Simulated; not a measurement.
How far is PAW off for NaYSe₂?

```xyz
4
Lattice="2.0619 1.1904 6.9222 -2.0619 1.1904 6.9222 0.0000 -2.3808 6.9222" Properties=species:S:1:pos:R:3 pbc="T T T"
Na    0.0000    0.0000    0.0000
Y     0.0000    0.0000   10.3832
Se    0.0000    0.0000   15.6986
Se    0.0000    0.0000    5.0678
```

Atom numbers follow the list: Na1, Y2, Se3, Se4.

Structure from Materials Project entry mp-999448 (possibly hypothetical), not relaxed further.

Methods: DFT, PBE, PAW with the program's default frozen-core files, scalar-relativistic; DFT, PBE, all-electron PAW with datasets made for the crystal, scalar-relativistic; DFT, PBE, all-electron LAPW, scalar-relativistic.

For PAW: a Γ-centred 9×9×9 k mesh, Fermi–Dirac smearing of 0.01 eV, cutoff 420 eV, no spin polarisation. The crystal-made all-electron datasets (AE datasets) take a cutoff of 200 eV at this cell. LAPW targets a basis error of 1 meV/atom. The runs share mesh, smearing and spin set-up. Plane-wave (PAW) pressures include the program's estimate of the Pulay term.

Stress and pressure are positive in compression.

Spin–orbit coupling is left out, which moves gradients at and beside heavy atoms by some per cent and at worst by a factor of two.

Levels count from the top of the valence band.

```csv
quantity,PAW,AE datasets,LAPW
pressure (GPa),0.76,0.76,0.77
stress xx (GPa),0.73,0.74,0.74
stress zz (GPa),0.81,0.82,0.82
"force on Se3, z (eV/Å)",0.020,0.021,0.021
band gap (eV),1.839,1.838,1.838
highest filled level at H2 (eV),-1.093,-1.093,-1.093
lowest empty level at H2 (eV),3.256,3.256,3.256
highest filled level at H0 (eV),-1.093,-1.093,-1.093
lowest empty level at H0 (eV),3.256,3.256,3.256
highest filled level at S2 (eV),-1.128,-1.128,-1.128
lowest empty level at S2 (eV),3.277,3.277,3.277
field gradient Vzz at Na1 (10²¹ V/m²),-0.12,-0.12,–
field gradient Vzz at Y2 (10²¹ V/m²),0.65,0.64,–
```

PAW's pressure differs from the LAPW value by about 0.01 GPa or less.

Run times: 3 timed runs behind this (inputs of 4 atoms) took 37 to 93 s of wall time each, on one thread (processor not recorded). Launch command: `dft run input.yaml --threads 1 --pin off --max-ram 3072MiB --backend cpu --events-out ev --progress --plain --runs-dir out`. The program was a development build.
